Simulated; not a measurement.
K$_{2}$TeBr$_{6}$: single run

The command:

```bash
dft run input.yaml --threads 1 --pin off --max-ram 2560MiB --backend cpu --events-out ev --progress --plain --runs-dir out
```

The input file (plane waves):

```yaml
crystal:
  lattice:
    - [0.0, 5.395729, 5.395729]
    - [5.395729, 0.0, 5.395729]
    - [5.395729, 5.395729, 0.0]
  atoms:
    - { symbol: K, position: [0.25, 0.25, 0.25] }
    - { symbol: K, position: [0.75, 0.75, 0.75] }
    - { symbol: Te, position: [0.0, 0.0, 0.0] }
    - { symbol: Br, position: [0.7532, 0.2468, 0.2468] }
    - { symbol: Br, position: [0.2468, 0.7532, 0.2468] }
    - { symbol: Br, position: [0.2468, 0.7532, 0.7532] }
    - { symbol: Br, position: [0.7532, 0.2468, 0.7532] }
    - { symbol: Br, position: [0.2468, 0.2468, 0.7532] }
    - { symbol: Br, position: [0.7532, 0.7532, 0.2468] }
  symmetry: { tolerance: 0.0003 }
kpoints:
  mp_grid: { grid: [3, 3, 3], shift: [0, 0, 0] }
magnetization:
  spin_polarized: false
scf:
  occupations: { method: cold, width: 0.0448 }
  mixing: { algorithm: anderson, beta: 0.1 }
hamiltonian:
  pseudopotentials: { kind: paw }
  xc: r2scan
basis:
  ecutwfc: 500
output:
  forces: true
  stress: true
  eigenvalues: true
```

Origin of the cell: a database entry, scaled a little.

Output (shortened):

```
Pseudopotentials: kind: paw
Pseudopotential: K, paw, valence charge 9, recommended cutoff 500 eV (meta_gga), K.paw
Pseudopotential: Te, paw, valence charge 16, recommended cutoff 500 eV (meta_gga), Te.paw
Pseudopotential: Br, paw, valence charge 7, recommended cutoff 500 eV (meta_gga), Br.paw
Functional definition: r2SCAN
  exchange = r2scan_x(k0 = k0, k1 = k1, a1 = a1)
  correlation = r2scan_c
Crystal: 9 atoms, lattice volume = 314.181 Å³
Basis set: ecut = 500 eV, 7943 PW (Γ), exchange–correlation on 240×240×240 points (64 copies of the dense FFT grid, shifted against one another)
Bands: 47, of which v1, the nominal top of the filled ones, is band 38 counted from 1 (37 counted from 0)
Symmetry: 48 space group operations
[… 11 lines left out …]
Initial density: superposition of atomic densities (neutral atoms: chi_scale 0, normalization atom), corrected by the library's trained network
Functional: x = r2scan, c = r2scan; τ floored in thin density (d = 2e-4 eV/Å³)
SCF iter   1: F=—  HF=-26847.066671 eV  Δρ=2.75e-3  dr2=6.13e-2  dr2_τ=2.12e-2  defer=5
SCF iter   2: F=—  HF=-26847.112556 eV  S|Δr|=    0.00e0  Δρ=2.33e-3  dr2=3.86e-2  dr2_τ=2.45e-4  defer=18  κ⁻¹=1.0e0(r=1)
SCF iter   3: F=—  HF=-26847.107909 eV  S|Δr|=    0.00e0  Δρ=1.58e-3  dr2=1.31e-2  dr2_τ=1.38e-4  defer=14  κ⁻¹=7.9e-2(r=2)
SCF iter   4: F=—  HF=-26847.106429 eV  S|Δr|=    0.00e0  Δρ=7.99e-4  dr2=1.45e-3  dr2_τ=5.18e-5  defer=6  κ⁻¹=3.3e-4(r=3)
SCF iter   5: F=—  HF=-26847.106375 eV  S|Δr|=    0.00e0  Δρ=7.25e-4  dr2=1.07e-3  dr2_τ=3.77e-5  defer=6  κ⁻¹=2.5e-4(r=4)
SCF iter   6: F=—  HF=-26847.106636 eV  S|Δr|=    0.00e0  Δρ=1.95e-4  dr2=9.93e-5  dr2_τ=1.55e-5  defer=6  κ⁻¹=4.3e-5(r=5)
SCF iter   7: F=—  HF=-26847.106909 eV  S|Δr|=    0.00e0  Δρ=1.37e-4  dr2=5.49e-5  dr2_τ=2.49e-6  defer=6  κ⁻¹=1.6e-5(r=6)
SCF iter   8: F=—  HF=-26847.106914 eV  S|Δr|=    0.00e0  Δρ=1.15e-4  dr2=3.83e-5  dr2_τ=1.47e-6  defer=6  κ⁻¹=3.8e-6(r=7)
SCF iter   9: F=—  HF=-26847.106924 eV  S|Δr|=    0.00e0  Δρ=2.72e-5  dr2=2.15e-6  dr2_τ=1.99e-7  defer=6  κ⁻¹=2.7e-7(r=7)
SCF iter  10: F=—  HF=-26847.106924 eV  S|Δr|=    0.00e0  Δρ=2.25e-5  dr2=8.58e-7  dr2_τ=1.36e-7  defer=6  κ⁻¹=6.1e-7(r=7)
SCF iter  11: F=—  HF=-26847.106924 eV  S|Δr|=    0.00e0  Δρ=1.32e-5  dr2=3.06e-7  dr2_τ=5.18e-8  defer=6  κ⁻¹=1.9e-6(r=7)
SCF iter  12: F=-26847.106924 eV  HF=-26847.106924 eV  S|Δr|=    0.00e0  Δρ=4.62e-6  dr2=5.62e-8  dr2_τ=6.36e-9
SCF 1 converged in 12 iterations: F = -26847.106924 eV  dr2 = 5.62e-8
SCF converged after 12 iterations
Stability not checked: this state was not tested for a lower state beside it, because cold or Methfessel-Paxton smearing, or corrected tetrahedra, fill the levels in a way that the test cannot read (fill_not_monotonic; […]
Free energy (F): -26847.106924 eV
Harris-Foulkes:  -26847.106924 eV  (|F-HF|=5.39e-9)
Internal energy: -26847.106924 eV  (E = F + TS)
E sigma→0 (E₀):  -26847.106924 eV
Fermi energy:    3.675620 eV
--- Per-component energies (eV) ---
  E_band       = -759.080662
  E_kinetic    = 1490.829113
  E_local      = -4806.350754  (includes V_loc(G=0)·N_el)
  E_nonlocal   = 133.617329
  E_hartree    = 2016.401463
  E_xc         = -1886.966438
  E_vxc        = -1172.121389  (∫ρ·V_xc dr)
  E_paw        = -19882.144579  (= ΣΔE_a)
  E_vpaw       = -502.922483  (= ΣTr[D̂ρ^β])
  E_aug_tail   = -0.000037  (compensation charges beyond the density's cutoff)
  E_vtau       = 65.060998  (kinetic-family band-sum trace: ∫τ·v_τ [+ j·A + Jᵃ·Aᵃ] dr)
  E_ewald      = -3911.436345
  E_core_change = -1.056677  (= ΣΔE_core)
  E_smearing   = -0.000000  (= −TS)
  Σ components = -26847.106924   (vs F -26847.106924, Δ=0.00e0)
--- Forces (eV/Å), atoms counted from 1 ---
  atom   1  K      0.000000     0.000000     0.000000
  atom   2  K      0.000000     0.000000    -0.000000
  atom   3  Te    -0.000000     0.000000     0.000000
  atom   4  Br     0.484520    -0.000000    -0.000000
  atom   5  Br     0.000000     0.484520     0.000000
  atom   6  Br    -0.484520     0.000000     0.000000
  atom   7  Br     0.000000    -0.484520     0.000000
  atom   8  Br     0.000000    -0.000000     0.484520
  atom   9  Br     0.000000     0.000000    -0.484520
  max |Σ_I F_I| component: 1.11e-16 eV/Å
--- Stress (GPa, compression-positive) ---
        0.962575      -0.000000      -0.000000
       -0.000000       0.962575      -0.000000
        0.000000      -0.000000       0.962575
  P = ⅓ Tr σ = 0.9626 GPa (9.626 kbar)
```

Caveats: no spin-orbit coupling, though heavy elements are present.

It ran for 15 s on 1 thread of Arm Neoverse V2 (shared host), peak memory 1.4 GiB, from the program's own first density.
